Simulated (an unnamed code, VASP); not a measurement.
# AlN in VASP and in the unnamed code

POSCAR

```
AlN
1.0
    3.3512254781      0.0000000000      0.0000000000
   -1.6756127390      2.9022463978      0.0000000000
    0.0000000000      0.0000000000      4.2899103548
Al N
2 2
Direct
    0.3333333333      0.6666666667      0.0000000000
    0.6666666667      0.3333333333      0.5000000000
    0.3333333333      0.6666666667      0.3850000000
    0.6666666667      0.3333333333      0.8850000000
```

INCAR.step1

```
PREC     = Accurate       # precision mode
ENCUT    = 520            # plane-wave cutoff, eV
ISMEAR   = 0              # smearing method
SIGMA    = 0.05           # smearing width, eV
LREAL    = False          # projectors in reciprocal space
LASPH    = True           # aspherical terms in the spheres
NELM     = 100            # most SCF steps
NBANDS   = 16             # bands
GGA      = PE             # functional
ALGO     = Normal         # electronic algorithm
EDIFF    = 1E-4           # SCF threshold, eV
LWAVE    = True           # write WAVECAR
LCHARG   = False          # write CHGCAR
```

File INCAR.step2:

```
PREC     = Accurate       # precision mode
ENCUT    = 520            # plane-wave cutoff, eV
EDIFF    = 1E-7           # SCF threshold, eV
ISMEAR   = 0              # smearing method
SIGMA    = 0.05           # smearing width, eV
LREAL    = False          # projectors in reciprocal space
LASPH    = True           # aspherical terms in the spheres
NELM     = 100            # most SCF steps
ALGO     = Normal         # electronic algorithm
ISIF     = 2              # what is computed and relaxed
LWAVE    = False          # write WAVECAR
LCHARG   = False          # write CHGCAR
METAGGA  = R2SCAN         # meta-GGA
LMIXTAU  = True         
NBANDS   = 16             # bands
ISTART   = 1
```

Contents of KPOINTS:

```
Automatic mesh
0
Gamma
  12 12 6
```

Input for the unnamed code:

```yaml
crystal:
  lattice:
    - [3.3512254781, 0.0, 0.0]
    - [-1.675612739, 2.9022463978, 0.0]
    - [0.0, 0.0, 4.2899103548]
  atoms:
    - { symbol: Al, position: [0.3333333333, 0.6666666667, 0.0] }
    - { symbol: Al, position: [0.6666666667, 0.3333333333, 0.5] }
    - { symbol: "N", position: [0.3333333333, 0.6666666667, 0.385] }
    - { symbol: "N", position: [0.6666666667, 0.3333333333, 0.885] }
basis:
  ecutwfc: 500
kpoints:
  mp_grid: { grid: [12, 12, 6] }
hamiltonian:
  xc: r2scan
scf:
  occupations: { method: gaussian, width: 0.05 }
output:
  forces: true
  stress: true
  eigenvalues: true
```

Alike in both runs: task single point; functional r2SCAN; k mesh 12 × 12 × 6; occupations gaussian, width 0.05 eV; no spin polarisation.

|  | VASP | unnamed code |
| --- | --- | --- |
| version | VASP 6.6.1 | unnamed code |
| potentials or method | VASP PAW PBE potentials, release 64 (Al, N) | scalar-relativistic, plane waves, PAW |
| plane-wave cutoff (eV) | 520 | 500 |
| valence electrons in the cell | 16 | 16 |

|  | VASP | unnamed code | unnamed code less VASP |
| --- | --- | --- | --- |
| gap on the k mesh at the Fermi level (eV) | 4.32 | 4.30 | -0.020 |
| least direct gap on the mesh (eV) | 4.33 | 4.32 | -0.018 |
| pressure (GPa) | 9.9 | 10.0 | +0.10 |
| largest component of the traceless stress (GPa) | 65.98 | 64.93 | -1.048 |
| rms of the force components (eV/Å) | 3.222 | 3.160 | -0.0614 |

Atom by atom the forces differ by 0.061 eV/Å (rms over components).

Caveats: the PAW data sets were made with another functional, which shifts forces and pressure a little (VASP). r2SCAN opens gaps a little over a GGA but as a rule still falls short of measured ones. A k mesh can miss the band edges.

Time and hardware:

- unnamed code: 7.1 s of wall time on 1 thread of an Intel Xeon Platinum 8259CL (Skylake/Cascade Lake), started by `dft run input.yaml --threads 1 --pin off --max-ram 2560MiB --backend cpu --events-out ev --progress --plain --runs-dir out`.

Each time is that of a single run on a shared host, so it is rough. A run may also have computed things that aren't shown. The unnamed code was a development build.
